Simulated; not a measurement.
## MnPd (P4/mmm): electronic heat capacity from the density of states

The calculation used DFT PBE, scalar-relativistic, plane waves, PAW.

Cutoff 420 eV; k points 14×14×12 on the computed 2-atom cell (Γ-centred); Gaussian smearing, width 0.10 eV; collinear spin from starting moments 4.34 0.4 μB.

Relaxed cell: P4/mmm, a = 3.011 Å, b = 3.011 Å, c = 3.349 Å, α = 90.00°, β = 90.00°, γ = 90.00°, 2 atoms in the primitive cell. Whether it is the stable form of this composition wasn't checked.

The density of states at the Fermi level is 0.795 states/eV in the cell of 2 atoms (1 formula unit; both spins, tetrahedra on a 21×21×18 mesh). The run ends with a moment of 4.43 μB a cell (largest on a site 3.95 μB), and the figure is for this state; a paramagnetic sample can have a quite different one. Another magnetic order, if the compound takes it, can change N(E_F) and the shape of the cell a good deal.

What Sommerfeld coefficient does this give?

Per formula unit N(E_F) = 0.795 states/eV. γ = (π²/3) k_B² N(E_F) N_A = 2.357 mJ/(mol K²) per state/eV, so γ = 1.9 mJ/(mol K²), a mole of formula units. This is the bare band result: a measured γ of the same phase and magnetic order is as a rule larger by a factor 1 + λ from phonons and spin fluctuations. N(E_F) at one energy is sensitive to the mesh where the density of states has sharp peaks.

Only parallel moments were tried here.

Only this magnetic start was tried.

Cost: 1 run of about 2.3 core-minutes, on Intel Xeon Processor @ 2.50GHz (Skylake/Cascade Lake) (shared hosts).